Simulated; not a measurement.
## How far is PAW off for YbZn?

```
Yb Zn
1.0
     3.62900    0.00000    0.00000
     0.00000    3.62900    0.00000
     0.00000    0.00000    3.62900
Yb Zn
1 1
Direct
  0.00000 0.00000 0.00000
  0.50000 0.50000 0.50000
```

Atom numbers follow the list: Yb1, Zn2.

The cell is COD entry 1523386, as deposited and not checked against the literature; nothing was relaxed.

Where the f shell is localised, expect the real compound to differ from this run without U.

No spin–orbit coupling, which matters for the heavy atoms here.

Levels of theory: DFT, PBE, PAW with the program's default frozen-core files, scalar-relativistic; DFT, PBE, all-electron PAW with datasets made for the crystal, scalar-relativistic; DFT, PBE, all-electron LAPW, scalar-relativistic.

For PAW: a Γ-centred 11×11×11 k mesh, Fermi–Dirac smearing of 0.05 eV, cutoff 420 eV, no spin polarisation. The crystal-made all-electron datasets (AE datasets) take a cutoff of 280 eV at this cell. LAPW targets a basis error of 1 meV/atom. The runs share mesh, smearing and spin set-up. Plane-wave (PAW) pressures include the program's estimate of the Pulay term.

Stress and pressure are positive in compression.

Levels count from the Fermi level.

| quantity | PAW | AE datasets | LAPW |
| --- | --- | --- | --- |
| pressure (GPa) | -1.26 | -1.26 | -1.26 |
| highest filled level at M (eV) | -0.297 | -0.298 | -0.298 |
| lowest empty level at M (eV) | 0.121 | 0.121 | 0.121 |
| highest filled level at X (eV) | -0.302 | -0.303 | -0.303 |
| lowest empty level at X (eV) | 1.713 | 1.715 | 1.715 |
| highest filled level at Γ (eV) | -0.345 | -0.345 | -0.345 |
| lowest empty level at Γ (eV) | 1.097 | 1.098 | 1.098 |

PAW's pressure differs from the LAPW value by about 0.01 GPa or less. Datasets made for the crystal and LAPW share parts of one code, so their agreement isn't an independent check.

Time and hardware: 3 timed runs behind this (inputs of 2 atoms) took 18 to 54 s of wall time each, on one thread of Arm Neoverse V1. Launch command: `dft run input.yaml --threads 1 --pin off --max-ram 3072MiB --backend cpu --events-out ev --progress --plain --runs-dir out`. The hosts were shared, and the program was a development build.
